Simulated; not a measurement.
**SrZrO3: energy from the work of forces and stress**

```yaml
crystal:
  lattice:
    - [-2.91449, 4.09196, 2.92320]
    - [2.91449, -4.09196, 2.92320]
    - [2.91449, 4.09196, -2.92320]
  atoms:
    - { symbol: Sr, position: [0.23946, 0.48946, 0.75000] }
    - { symbol: Sr, position: [0.76054, 0.51054, 0.25000] }
    - { symbol: Zr, position: [0.50000, 0.00000, 0.50000] }
    - { symbol: Zr, position: [0.00000, 0.00000, 0.00000] }
    - { symbol: O, position: [0.66802, 0.91802, 0.75000] }
    - { symbol: O, position: [0.33198, 0.08198, 0.25000] }
    - { symbol: O, position: [0.20502, 0.50000, 0.20502] }
    - { symbol: O, position: [0.79498, 0.00000, 0.29498] }
    - { symbol: O, position: [0.20502, 0.00000, 0.70502] }
    - { symbol: O, position: [0.79498, 0.50000, 0.79498] }
```

Computed with DFT PBE, scalar-relativistic, plane waves, PAW.

Settings: cutoff 420 eV, Γ-centred mesh 6×6×6 on the computed 10-atom cell, Gaussian smearing of 0.02 eV; no spin polarisation.

At the start the stress (GPa, compression positive, xx yy zz yz xz xy) is 2.59 2.64 2.52 0.00 0.00 0.00 and the forces (eV/Å) are Sr1 (0.00, 0.00, 0.00); Sr2 (0.00, 0.00, 0.00); Zr3 (0.00, 0.00, 0.00); Zr4 (0.00, 0.00, 0.00); O5 (0.00, 0.00, -0.06); O6 (0.00, 0.00, 0.06); O7 (0.00, -0.03, 0.00); O8 (0.00, 0.03, 0.00); O9 (0.00, -0.03, 0.00); O10 (0.00, 0.03, 0.00). Each variant moves atoms by u and then strains the cell by ε, so an atom ends at (r + u)(1 + ε); shears are tensor components, each standing twice in ε. The starting volume is 139.45 Å³.

Variant 1: strain (xx yy zz yz xz xy, %) -4.20 1.47 -4.85 0.00 0.00 0.00, moves (Å) Sr1 (0.000, 0.000, 0.265); Sr2 (0.000, 0.000, -0.265); O5 (0.000, 0.000, -0.041); O6 (0.000, 0.000, 0.041); O7 (0.000, 0.143, 0.000); O8 (0.000, -0.143, 0.000); O9 (0.000, 0.143, 0.000); O10 (0.000, -0.143, 0.000). There the stress is 27.06 6.64 42.95 0.00 0.00 0.00 GPa and the forces (eV/Å) are Sr1 (0.00, 0.00, -3.72); Sr2 (0.00, 0.00, 3.72); Zr3 (0.00, 0.00, 0.00); Zr4 (0.00, 0.00, 0.00); O5 (0.00, 0.00, 2.90); O6 (0.00, 0.00, -2.90); O7 (0.00, -0.76, 0.00); O8 (0.00, 0.76, 0.00); O9 (0.00, -0.76, 0.00); O10 (0.00, 0.76, 0.00).

Variant 2: strain (xx yy zz yz xz xy, %) 2.42 -0.40 -2.37 -4.00 -0.31 3.80, moves (Å) Sr1 (0.016, -0.060, 0.051); Sr2 (0.001, 0.059, -0.150); Zr3 (0.007, -0.023, -0.076); Zr4 (-0.027, 0.067, 0.065); O5 (-0.060, 0.034, 0.044); O6 (0.035, 0.019, 0.017); O7 (-0.111, 0.011, 0.029); O8 (0.080, -0.110, 0.023); O9 (0.068, -0.006, -0.055); O10 (-0.009, 0.008, 0.053). There the stress is 0.48 5.58 11.18 7.16 0.34 -6.21 GPa and the forces (eV/Å) are Sr1 (-0.29, 0.74, -0.45); Sr2 (0.11, -0.20, 1.27); Zr3 (-0.23, 1.10, 1.23); Zr4 (0.52, -1.15, -2.26); O5 (0.22, -1.47, -0.39); O6 (0.22, 0.75, -0.73); O7 (1.47, -0.03, 0.88); O8 (-0.30, 0.25, 0.32); O9 (-1.45, 0.14, 1.09); O10 (-0.27, -0.14, -0.95).

Variant 3: strain (xx yy zz yz xz xy, %) -0.94 0.95 0.17 0.00 -0.14 0.00, moves (Å) Sr1 (-0.305, 0.000, -0.402); Sr2 (0.305, 0.000, 0.402); O5 (-0.205, 0.000, -0.102); O6 (0.205, 0.000, 0.102); O7 (0.000, 0.073, 0.000); O8 (0.000, 0.010, 0.000); O9 (0.000, -0.010, 0.000); O10 (0.000, -0.073, 0.000). There the stress is 12.82 9.11 5.83 0.00 4.55 0.00 GPa and the forces (eV/Å) are Sr1 (2.90, 0.00, 3.74); Sr2 (-2.90, 0.00, -3.74); Zr3 (0.00, 0.00, 0.00); Zr4 (0.00, 0.00, 0.00); O5 (0.62, 0.00, 1.38); O6 (-0.62, 0.00, -1.38); O7 (0.00, -1.20, 0.00); O8 (0.00, -1.23, 0.00); O9 (0.00, 1.23, 0.00); O10 (0.00, 1.20, 0.00).

Task: Estimate each change of free energy from forces and stresses by the trapezoid rule along the path (r + tu)(1 + tε), t from 0 to 1, and compare with the computed change.

Result: The derivative of the energy along the path is −F·u(1 + tε) for the atoms and −V σ(1 + tε)⁻¹ : ε for the cell, with F, σ and V taken at t (σ positive in compression; 1 eV/Å³ = 160.2 GPa). Averaging t = 0 and t = 1 gives, in meV per atom:
```tsv
variant	work on atoms	work on cell	sum	computed
1	127.9	140.4	268.3	229.5
2	53.5	59.6	113.1	112.6
3	274.0	1.5	275.5	231.3
```

The rule is exact for a quadratic energy surface and overshoots a term ct³ by c/2, so the difference between the last two columns measures the net anharmonic part along the path (terms of opposite sign can cancel, and the finite basis adds a little): 0 to 19 % here. The largest difference belongs to a path far outside the harmonic range.

Cost: 4 runs of about 2.7 core-minutes in all, on Intel Xeon Platinum 8375C (Ice Lake) (shared hosts).